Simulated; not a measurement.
Here is an unrelaxed guess for ZrSiIr.

Space group Amm2 (No. 38). a = 4.961 Å, b = 4.269 Å, c = 4.469 Å, α = 90.00°, β = 90.00°, γ = 90.00°
| atom | site | symmetry | x | y | z |
| --- | --- | --- | --- | --- | --- |
| Zr | 2a | mm2 | 0.0000 | 0.5000 | 0.2495 |
| Si | 2b | mm2 | 0.5000 | 0.5000 | 0.0136 |
| Ir | 2b | mm2 | 0.5000 | 0.5000 | 0.4618 |

All numbers below come from DFT PBE, scalar-relativistic, plane waves, PAW. Cutoff 420 eV; k points 4×6×6 on the computed 3-atom cell (Γ-centred); Gaussian smearing, width 0.10 eV; no spin polarisation.

Energies over the elements count from the elements' standard structures at the same level, with no fitted energy shifts.

Q: Estimate its pressure, forces and energy as it stands.

A: The pressure is 57.3 GPa (the mean over three directions, positive in compression), the largest force is 7.18 eV/Å, and the energy is +0.71 eV/atom against the elements. The shortest distance is 2.00 Å.

Q: Is it a good guess?

A: A poor one: relaxing gains about 1.7 eV/atom (the start's value is from the coarse mesh, so the gain is rough) in 40 ionic steps and ends at −0.95 eV/atom on the finer mesh. The symmetry goes from Amm2 (No. 38) to P-6m2 (No. 187). The volume per atom grows by 4.0 %, from 15.8 to 16.4 Å³. The shortest distance goes from 2.00 Å (Si–Ir) to 2.47 Å (Si–Ir). Conventional cell: a = 4.285 Å, c = 3.094 Å. Around Zr lie 6 Ir at 2.92 Å, 6 Si at 2.92 Å and 2 Zr at 3.09 Å; around Si lie 3 Ir at 2.47 Å, 6 Zr at 2.92 Å and 2 Si at 3.09 Å; Ir has 3 Si at 2.47 Å, 6 Zr at 2.92 Å and 2 Ir at 3.09 Å.

The last run used a 12×12×16 mesh (in the run's order of axes) for its 3-atom cell and Gaussian smearing of 0.10 eV. Spin–orbit coupling, which can matter for Ir, is left out. The relaxation can't lower the symmetry of the start, and the grade says only how near the guess is to its own end. Symmetry constrained the relaxation, so the result can be a saddle point. Another cell of ZrSiIr relaxed alike, in Pnma (a Materials Project cell), lies 179 meV/atom lower, so this cell isn't the stable form at this level.

Wall-clock times, where recorded: PBE single point (2 runs, 3 atoms), 3.7 to 12 s each; PBE cell relaxation (4 runs, 3 to 12 atoms), 16 s to 10 min each. They ran on one thread of Intel Xeon at 2.7 GHz. Launch command: `dft run input.yaml --threads 1 --pin off --max-ram 2560MiB --backend cpu --events-out ev --progress --plain --runs-dir out`. The times give a sense of scale, and aren't a controlled comparison. The hosts were shared with other jobs. The program was a development build.
